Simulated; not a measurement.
Space group F-43m (No. 216). a = 6.113 Å, b = 6.113 Å, c = 6.113 Å, α = 90.00°, β = 90.00°, γ = 90.00°
| atom | site | symmetry | x | y | z |
| --- | --- | --- | --- | --- | --- |
| Be | 16e | .3m | 0.1247 | 0.3753 | 0.1247 |
| Be | 4d | -43m | 0.2500 | 0.2500 | 0.7500 |
| Au | 4a | -43m | 0.0000 | 0.0000 | 0.0000 |

Equation of state of this Be5Au structure (not necessarily the ground state), with shape and atoms relaxed at each volume where symmetry leaves them free. It has no gap at any of these volumes. Theory: DFT PBE, scalar-relativistic, plane waves, PAW.

Settings: cutoff 420 eV, Γ-centred mesh 10×10×10 on the computed 6-atom cell, Gaussian smearing of 0.10 eV; no spin polarisation.

```json
{"V (Å³/atom)": "8.377", "E − E(largest V) (meV/atom)": "38.06", "P (GPa)": "22.91"}
{"V (Å³/atom)": "8.663", "E − E(largest V) (meV/atom)": "3.71", "P (GPa)": "15.83"}
{"V (Å³/atom)": "8.948", "E − E(largest V) (meV/atom)": "-18.96", "P (GPa)": "9.75"}
{"V (Å³/atom)": "9.234", "E − E(largest V) (meV/atom)": "-31.55", "P (GPa)": "4.51"}
{"V (Å³/atom)": "9.519", "E − E(largest V) (meV/atom)": "-35.47", "P (GPa)": "-0.01"}
{"V (Å³/atom)": "9.805", "E − E(largest V) (meV/atom)": "-31.91", "P (GPa)": "-3.90"}
{"V (Å³/atom)": "10.091", "E − E(largest V) (meV/atom)": "-21.88", "P (GPa)": "-7.26"}
{"V (Å³/atom)": "10.471", "E − E(largest V) (meV/atom)": "0.00", "P (GPa)": "-11.03"}
```

**Question.** Fit a third-order Birch–Murnaghan equation to E(V).

**Answer.** V0 = 9.52 Å³/atom, B0 = 140 GPa, B0' = 3.9.

Spin-orbit coupling is left out, which matters for the bands of heavy elements.

Wall-clock times with 6 atoms in the input, where recorded: PBE relaxation (7 runs), 9.4 to 13 s each; PBE cell relaxation, 24 s. They ran on one thread of Arm Neoverse V1. Launch command: `dft run input.yaml --threads 1 --pin off --max-ram 2560MiB --backend cpu --events-out ev --progress --plain --runs-dir out`. This isn't a like-for-like benchmark. The hosts were shared with other jobs. The program was a development build.
